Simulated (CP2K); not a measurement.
YC2: equation of state with PBEsol

Crystal: YC2.

```
CELL_PARAMETERS angstrom
4.04153 0.00000 0.00000
0.69600 3.98115 0.00000
-2.36877 -1.99058 2.60010
ATOMIC_POSITIONS crystal
Y 0.00000 0.00000 0.00000
C 0.60490 0.60490 0.00000
C 0.39510 0.39510 0.00000
```

```yaml
Program: CP2K 2026.2
Task: equation of state
Functional: PBEsol
Potentials_or_basis: POTENTIAL_UZH Y GTH-PBE-q11, C GTH-PBE-q4; TZVP-MOLOPT-PBE-GTH basis
Density_cutoff: 6123 eV
k_mesh: 10 × 10 × 10
Occupations: fermi-dirac, width 0.05 eV
Spin: no spin polarisation
SCF_solver: diagonalisation with k points
Quickstep_method: GPW
EPS_DEFAULT: 1.0E-10
EPS_SCF: 1.0E-6
MAX_SCF: 100
SCF_GUESS: ATOMIC
k_points_reduced_by_the_point_group: yes
Mesh_centred_on_Gamma: yes
CHOLESKY: OFF
EPS_EIGVAL: 1.0E-7
MIXING_METHOD: BROYDEN_MIXING
MIXING_ALPHA: 0.4
NBUFFER: 8
NGRIDS: 5
Basis_sets: Y TZVP-MOLOPT-PBE-GTH-q11, C TZVP-MOLOPT-PBE-GTH-q4
Potentials: Y GTH-PBE-q11 of POTENTIAL_UZH, C GTH-PBE-q4 of POTENTIAL_UZH
ADDED_MOS: "[15]"
REL_CUTOFF_Ry: 60 Ry
MIXING_BETA_1/bohr: 1.5 1/bohr
CUTOFF_of_the_grids: 450 Ry
```

- Equilibrium volume: 13.74 Å³/atom
- Bulk modulus at fixed shape and positions: 153 GPa
- Pressure derivative of the bulk modulus: 4.0

Energy against volume, from the lowest point:
| volume (Å³/atom) | energy (meV/atom) |
| --- | --- |
| 13.108 | 14.59 |
| 13.387 | 4.23 |
| 13.666 | 0.00 |
| 13.945 | 1.32 |
| 14.224 | 7.65 |
| 14.503 | 18.51 |
| 14.782 | 33.48 |

All runs of the series together: 12 min on 1 thread of Arm Neoverse V2, on a shared host.

Caveat: the cell was scaled at fixed shape and fractional positions, which overstates the stiffness of a crystal with free parameters, most of all of layers and chains; the potentials were made for another functional, which shifts forces and pressure; the basis of atomic orbitals isn't converged, which shifts pressures, moduli and gaps.
